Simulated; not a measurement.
ZnSe (F-43m): LDA against PBEsol and r²SCAN

```yaml
crystal:
  lattice:
    - [0.00000, 2.78376, 2.78376]
    - [2.78376, 0.00000, 2.78376]
    - [2.78376, 2.78376, 0.00000]
  atoms:
    - { symbol: Zn, position: [0.00000, 0.00000, 0.00000] }
    - { symbol: Se, position: [0.75000, 0.75000, 0.75000] }
```

This cell (21.57 Å³ an atom) was relaxed by PAW under LDA, and each functional gets its own cell relaxed so. Quantity: harmonic phonons by finite displacements (no LO-TO term; negative means unstable), on a 2×2×2 q mesh.

Runs: (1) LDA, all-electron LAPW, scalar-relativistic; k mesh 8×8×8, fixed occupations, basis error target 1 meV/atom. (2) PBEsol, all-electron LAPW, scalar-relativistic; k mesh 8×8×8, fixed occupations, basis error target 0.5 meV/atom. (3) r²SCAN, all-electron LAPW, scalar-relativistic; k mesh 8×8×8, fixed occupations, basis error target 0.5 meV/atom.

Under LDA: highest mode = 223 cm⁻¹, lowest at L = 53.8 cm⁻¹, lowest at X = 69.6 cm⁻¹, highest at Γ = 218 cm⁻¹.

Q: Which way does PBEsol move the volume, and by how much?

A: a = 5.633 Å, 22.34 Å³ an atom: 3.6 % larger.

Q: What does PBEsol give for these quantities?

A: 

```json
{"quantity": "highest mode", "LDA": "223 cm⁻¹", "PBEsol": "214 cm⁻¹", "change": "-4 %"}
{"quantity": "lowest at L", "LDA": "53.8 cm⁻¹", "PBEsol": "52.6 cm⁻¹", "change": "-2 %"}
{"quantity": "lowest at X", "LDA": "69.6 cm⁻¹", "PBEsol": "67.4 cm⁻¹", "change": "-3 %"}
{"quantity": "highest at Γ", "LDA": "218 cm⁻¹", "PBEsol": "209 cm⁻¹", "change": "-4 %"}
```

Q: Which way does r²SCAN move the volume, and by how much?

A: a = 5.666 Å, 22.74 Å³ an atom: 5.4 % larger.

Q: What does r²SCAN give for these quantities?

A: 

| quantity | LDA | r²SCAN | change |
| --- | --- | --- | --- |
| highest mode | 223 cm⁻¹ | 213 cm⁻¹ | -4 % |
| lowest at L | 53.8 cm⁻¹ | 55.4 cm⁻¹ | +3 % |
| lowest at X | 69.6 cm⁻¹ | 71.7 cm⁻¹ | +3 % |
| highest at Γ | 218 cm⁻¹ | 205 cm⁻¹ | -6 % |

Wall times, where recorded: PBEsol phonon run, 15 min on 2 threads of Arm Neoverse V2; LDA phonon run, 16 min on 2 threads of Arm Neoverse V1; r2SCAN phonon run, 22 min on one thread of Intel Xeon Platinum 8488C (Sapphire Rapids). Launch command of the longest: `dft run input.yaml --threads 1 --pin off --max-ram 3072MiB --backend cpu --events-out ev --progress --plain --runs-dir out`. This isn't a like-for-like benchmark. The hosts were shared, and the program was a development build.
